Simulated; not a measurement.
Crystal: ZrC.

```
CELL_PARAMETERS angstrom
3.39148 0.00000 0.00000
-1.69574 2.93710 0.00000
0.00000 0.00000 5.29005
ATOMIC_POSITIONS crystal
Zr 0.66667 0.33333 0.75000
Zr 0.33333 0.66667 0.25000
C 0.00000 0.00000 0.50000
C 0.00000 0.00000 0.00000
```

The cell comes from a database or a generator and needn't be the stable form of this composition.

Base run:

* Program: an electronic-structure code
* Functional: r2SCAN
* Potentials or basis: all-electron LAPW, scalar-relativistic
* Cutoff: 235 eV (chosen from the basis error)
* Basis error allowed: 0.002 eV/atom
* k mesh: 9 × 9 × 5
* Occupations: fermi-dirac, width 0.05 eV
* Spin: no spin polarisation

Its results: pressure -2.2 GPa.

After a change of settings the same cell gave: pressure -11.7 GPa. Which change was it?
A. functional from r2SCAN to PBEsol; potentials or basis from all-electron LAPW, scalar-relativistic to all-electron PAW datasets made for the crystal
B. functional from r2SCAN to PBEsol
C. functional from r2SCAN to LDA

C.

The runs don't all hold the same shells in valence.

Timing: 4 timed runs behind this (inputs of 4 atoms) needed 4.8 to 15 s of wall time each, on 2 threads of Arm Neoverse V1 or Arm Neoverse V2. Among them: PBEsol band structure, 12 s; r2SCAN band structure, 15 s. Each time covers all that its run computed. The hosts were shared with other jobs. The program was a development build.
